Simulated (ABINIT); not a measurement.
Crystal: ZrS.

```
CELL_PARAMETERS angstrom
0.00000 2.62500 2.62500
2.62500 0.00000 2.62500
2.62500 2.62500 0.00000
ATOMIC_POSITIONS crystal
Zr 0.00000 0.00000 0.00000
S 0.50000 0.50000 0.50000
```

Base run:

```yaml
Program: ABINIT 10.8.3 (patched build)
Functional: PW91
Potentials_or_basis: JTH PAW PBE v2.0
Cutoff: 544 eV
k_mesh: 9 × 9 × 9
Occupations: fermi-dirac, width 0.05 eV
Spin: spin-orbit coupling, no magnetisation
```

Its results: band gap on the k mesh none (metal or under the smearing width); pressure -1.7 GPa.

**Question.** The run is repeated on the same cell with these changes: functional from PW91 to PBEsol. What comes out?

**Answer.** Band gap on the k mesh none (metal or under the smearing width); pressure -6.7 GPa.

PBEsol binds more tightly than PW91, so the same cell stands under less pressure.

Caveats: the PAW data sets were made with another functional, which shifts forces and pressure a little.

Wall times with 2 atoms in the input: PBEsol band structure with spin-orbit coupling, 2.9 min; PW91 band structure with spin-orbit coupling, 2.9 min. They ran on one thread of AMD EPYC 9R14 (Zen 4). This isn't a like-for-like benchmark. The hosts were shared with other jobs.
